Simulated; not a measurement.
Runs of the program on EuGe3Ir. Symmetry: I4mm, No. 107, tetragonal system. The conventional cell has a = 4.472 Å, b = 4.472 Å, c = 10.135 Å, α = 90.00°, β = 90.00°, γ = 90.00°. Ir (site symmetry 4mm) is surrounded by 5 Ge at 2.40 to 2.47 Å. Eu (site symmetry 4mm) is surrounded by 12 Ge at 3.28 to 3.42 Å and 5 Ir at 3.52 Å. Around Ge (site symmetry 4mm) lie 1 Ir at 2.40 Å. Ge (site symmetry 2mm) is surrounded by 2 Ir at 2.47 Å and 2 Ge at 2.77 Å. The cell is a database's computed one.

```tsv
cell	target pressure (GPa)	gap on the mesh (eV)	pressure (GPa)	moment (μB)
relaxed to 20 GPa	20	none	20.0	6.67
relaxed to 30 GPa	30	none	30.0	(a)
relaxed to 2 GPa	2	none	2.0	6.73
relaxed to 5 GPa	5	none	5.0	6.72
relaxed to 10 GPa	10	none	10.0	6.70
relaxed	0	none	0.0	(b)
```

Alike in all rows: task relaxation of cell and atoms; level PBE; potentials or basis built-in PAW; spin collinear, ferromagnetic start; k mesh 8 × 8 × 8; cutoff (eV) 420; smearing fermi-dirac 0.05 eV.

Problem. Fill in the values left out.

Solution. (a) 6.65; (b) 6.74.

Caveats: the plane-wave basis is chosen anew once the cell has moved, so the energies of steps on either side of that aren't comparable; without U or exact exchange the f levels are misplaced, which can close gaps and shift moments and volumes.

A k mesh can miss the band edges, and the runs leave out spin-orbit coupling on Eu, Ge, Ir.

A gap of «none» marks a metal or a gap under the smearing width.

Time and hardware: 6 timed runs behind this (PBE cell relaxation; inputs of 5 atoms) took 3.1 to 6 min of wall time each (median 4.3 min), on 2 threads of Arm Neoverse V2. Launch command: `dft run input.yaml --threads 2 --pin off --max-ram 5632MiB --backend cpu --events-out ev --progress --plain --runs-dir out`. The hosts were shared, and the program was a development build.
